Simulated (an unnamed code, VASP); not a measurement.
ZrS in VASP and in the unnamed code

Contents of INCAR:

```
SYSTEM = ZrS
PREC = Accurate ; ENCUT = 520
EDIFF = 1E-7 ; ISMEAR = 1
SIGMA = 0.1 ; LREAL = .False.
LASPH = .True. ; NELM = 80
ALGO = Normal ; ISIF = 2
LWAVE = .False. ; LCHARG = .True.
GGA = PE ; LELF = .True.
LVHAR = .True. ; NBANDS = 16
```

Contents of KPOINTS:

```
Automatic mesh
0
Gamma
  8 8 8
  0 0 0
```

POSCAR

```
ZrS
1.0
    0.0000000000      2.6250000000      2.6250000000
    2.6250000000      0.0000000000      2.6250000000
    2.6250000000      2.6250000000      0.0000000000
Zr S
1 1
Direct
   -0.0380952381      0.0380952381     -0.0380952381
    0.5000000000      0.5000000000      0.5000000000
```

Input for the unnamed code:

```yaml
crystal:
  lattice:
    - [0.0, 2.625, 2.625]
    - [2.625, 0.0, 2.625]
    - [2.625, 2.625, 0.0]
  atoms:
    - { symbol: Zr, position: [-0.0380952380952381, 0.0380952380952381, -0.0380952380952381] }
    - { symbol: S, position: [0.5, 0.5, 0.5] }
kpoints:
  mp_grid:
    grid: [8, 8, 8]
hamiltonian:
  pseudopotentials:
    kind: paw
scf:
  occupations:
    method: cold
    width: 0.1
output:
  forces: true
```

Alike in both runs: task single point; functional PBE; k mesh 8 × 8 × 8; no spin polarisation.

```csv
,VASP,unnamed code
version,VASP 6.6.1,unnamed code
potentials or method,"VASP PAW PBE potentials, release 64 (Zr_sv, S)","plane waves, PAW"
plane-wave cutoff (eV),520,420
occupations,"methfessel-paxton of order 1, width 0.1 eV","cold, width 0.1 eV"
valence electrons in the cell,18,18
```

The unnamed code gave:

- rms of the force components (eV/Å): 0.726

Task: Estimate VASP's values.

Result: rms of the force components (eV/Å): 0.739.

Atom by atom the forces differ by 0.013 eV/Å (rms over components).

Caveats: forces of over 1 eV/Å show positions far from the minimum, so gaps and moduli don't describe the material at rest.
